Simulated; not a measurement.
Runs of the program on Si. It takes space group P6/mmm (No. 191, hexagonal). Conventional cell: a = 2.621 Å, b = 2.621 Å, c = 2.466 Å, α = 90.00°, β = 90.00°, γ = 120.00°. Si (site symmetry 6/mmm) is surrounded by 8 Si at 2.47 to 2.62 Å. This isn't the form of Si at room conditions, which is diamond.

```csv
task,level,cell,k mesh,smearing,points for each segment of the path,screening (1/Å),share of exact exchange,mesh quality,gap on the mesh (eV),pressure (GPa),relaxed volume (Å³/atom)
relaxation of cell and atoms,PBEsol+D4,relaxed,12 × 12 × 11,fermi-dirac 0.05 eV,-,-,-,not flagged,none,0.0,14.40
relaxation of the atoms,PBEsol,atoms relaxed from: cell strained at random at fixed volume,12 × 12 × 11,fermi-dirac 0.1 eV,-,-,-,not flagged,none,0.7,-
band structure,HSEsol,as given,6 × 6 × 6,fermi-dirac 0.05 eV,4,-,-,coarse,none,-,-
relaxation of cell and atoms,BLYP,relaxed,12 × 12 × 11,fermi-dirac 0.05 eV,-,-,-,not flagged,none,0.0,(a)
single point,HSE06 form with a typed share of exact exchange,as given,6 × 6 × 6,fermi-dirac 0.05 eV,-,0.4,0.25,coarse,none,-,-
```

Alike in all rows: potentials or basis built-in PAW; no spin polarisation; cutoff (eV) 420.

**Question.** Estimate the missing entries.

**Answer.** (a) 16.30.

Caveats: some runs use coarse meshes; the PAW data sets come from PBE, with cores solved anew for the run's functional, which leaves a small shift of forces and pressure; the plane-wave basis is chosen anew once the cell has moved, so the energies of steps on either side of that aren't comparable (some runs); pairwise dispersion overbinds metals, which lowers pressure and volume (some runs); the potentials were made for another functional, which shifts forces and pressure (some runs).

A k mesh can miss the band edges.

A gap of «none» marks a metal or a gap under the smearing width.

Not every run made on this cell is shown here.

Time and hardware: 5 timed runs behind this took 2.1 to 23 s of wall time each (median 2.9 s), on 2 threads of various Arm Neoverse and Intel Xeon processors. Of these: PBEsol relaxation, 2.9 s; PBEsol+D4 cell relaxation, 2.9 s; BLYP cell relaxation, 5 s; HSEsol band structure, 23 s. Launch command: `dft run input.yaml --threads 2 --pin off --max-ram 5632MiB --backend cpu --events-out ev --progress --plain --runs-dir out`. The times give a sense of scale, and aren't a controlled comparison. The hosts were shared, so the times are rough. The program was a development build.
